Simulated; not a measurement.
# MoIr: a single-point run

The task is a single-point run on MoIr. The structure is shown as the input types it.

Computed with an electronic-structure code (DFT, PBEsol, PAW with the program's default frozen-core files, scalar-relativistic, unless a step's input says otherwise).

### Step 1. Starting point

It takes space group P-6m2 (No. 187, hexagonal). Conventional cell: a = 2.792 Å, b = 2.792 Å, c = 4.470 Å, α = 90.00°, β = 90.00°, γ = 120.00°. Around Mo (site symmetry -6m2) lie 6 Ir at 2.76 Å and 6 Mo at 2.79 Å. Ir (site symmetry -6m2) has 6 Mo at 2.76 Å and 6 Ir at 2.79 Å as nearest neighbours.

Structure file:

```
Mo Ir
1.0
     2.79205    0.00000    0.00000
    -1.39603    2.41799    0.00000
     0.00000    0.00000    4.46992
Mo Ir
1 1
Direct
  0.00000 0.00000 0.00000
  0.33333 0.66667 0.50000
```

### Step 2. The calculation

File input.yaml:

```yaml
crystal:
  lattice:
    - [2.7920529001, 0.0, 0.0]
    - [-1.39602645, 2.4179887402, 0.0]
    - [0.0, 0.0, 4.469925]
  atoms:
    - { symbol: Mo, position: [0.0, 0.0, 0.0] }
    - { symbol: Ir, position: [0.3333333333, 0.6666666667, 0.5] }
kpoints:
  mp_grid: { grid: [13, 13, 8] }
scf:
  occupations: { method: methfessel_paxton, width: 5.0 }
  lower_state_search: "off"
  max_iter: 50
hamiltonian:
  xc: pbesol
  pseudopotentials: { kind: paw }
output:
  forces: true
  stress: true
  eigenvalues: true
  populations: true
```

Started as:

```
dft run input.yaml --threads 1 --pin off --max-ram 3072MiB --backend cpu --events-out ev --progress --plain --runs-dir out
```

Q: Will this input give a usable result? If not, why, and what should change?

The program finished normally. That alone doesn't make the input a sound one.

Look at the input: scf.occupations.method is methfessel_paxton; scf.occupations.width is 5.0. Occupations are smeared over electronvolts, wider than many features of the bands.

To check: set scf.occupations.method to fermi_dirac and scf.occupations.width to 0.05.

Time and hardware: of two timed runs behind this (inputs of 2 atoms), the shorter took 7.2 s of wall time and the longer 10 s, on one thread of Arm Neoverse V1. The hosts were shared, and the program was a development build.
